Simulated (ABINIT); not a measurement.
Crystal: BiTeBr.

```
Bi Te Br
1.0
     4.30963    0.00000    0.00000
    -2.15481    3.73224    0.00000
     0.00000    0.00000    6.80777
Bi Te Br
1 1 1
Cartesian
  0.0000 0.0000 0.0419
  0.0000 2.4882 1.7764
  2.1548 1.2441 4.9896
```

The cell is a database's computed one.

Base run:

```yaml
Program: ABINIT 10.8.3 (patched build)
Functional: LDA
Potentials_or_basis: JTH PAW LDA v2.0
Cutoff: 816 eV
k_mesh: 7 × 7 × 4
Occupations: fermi-dirac, width 0.05 eV
Spin: no spin polarisation
```

Its results: band gap on the k mesh 1.16 eV, direct; pressure -2.3 GPa; largest force 0.182 eV/Å.

Q: The run is repeated on the same cell with these changes: functional from LDA to PBEsol; potentials or basis from JTH PAW LDA v2.0 to PseudoDojo NC SR PBEsol v0.4.1 standard; cutoff from 816 eV to 1088 eV; valence electrons from 28 to 38. What comes out?

A: Band gap on the k mesh 1.22 eV, direct; pressure -1.0 GPa; largest force 0.111 eV/Å.

Caveats: spin-orbit coupling is left out, which as a rule narrows the gap of such compounds by several tenths of an eV; this functional lacks dispersion, which binds the layers, so the pressure and a relaxed spacing across them are unreliable (some runs).

A k mesh can miss the band edges.

Wall times with 3 atoms in the input: LDA band structure, 74 s; PBEsol band structure, 1.7 min. They ran on 4 MPI ranks of Intel Xeon 6975P-C (Granite Rapids). Launch command: `mpirun --bind-to none -np 4 abinit run.abi > log 2>&1`. Each time covers all that its run computed. The hosts were shared, so the times are rough.
